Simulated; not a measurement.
Runs of the program on FeNi3 (Awaruite). Symmetry: Pm-3m, No. 221, cubic system. Conventional cell: a = 3.545 Å, b = 3.545 Å, c = 3.545 Å, α = 90.00°, β = 90.00°, γ = 90.00°. Ni (site symmetry 4/mmm) has 8 Ni at 2.51 Å and 4 Fe at 2.51 Å as nearest neighbours. Fe (site symmetry m-3m) has 12 Ni at 2.51 Å as nearest neighbours.

| level | pressure (GPa) | moment (μB) |
| --- | --- | --- |
| r2SCAN | -5.4 | (b) |
| LDA | -17.2 | (a) |
| PBEsol | -9.4 | (c) |
| PBE | 0.1 | 4.90 |

Alike in all rows: task band structure; potentials or basis all-electron LAPW, scalar-relativistic; spin collinear, ferromagnetic start; cell as given; k mesh 8 × 8 × 8; cutoff (eV) 282; smearing fermi-dirac 0.05 eV; basis error allowed 0.002 eV/atom.

Problem. Estimate the missing entries.

Solution. (a) 4.69; (b) 5.33; (c) 4.88.

Not every run made on this cell is shown here.

Time and hardware: 4 timed runs behind this (inputs of 4 atoms) took 23 to 40 s of wall time each, on 4 threads of Intel Xeon Platinum 8259CL (Skylake/Cascade Lake). The hosts were shared with other jobs. The program was a development build.
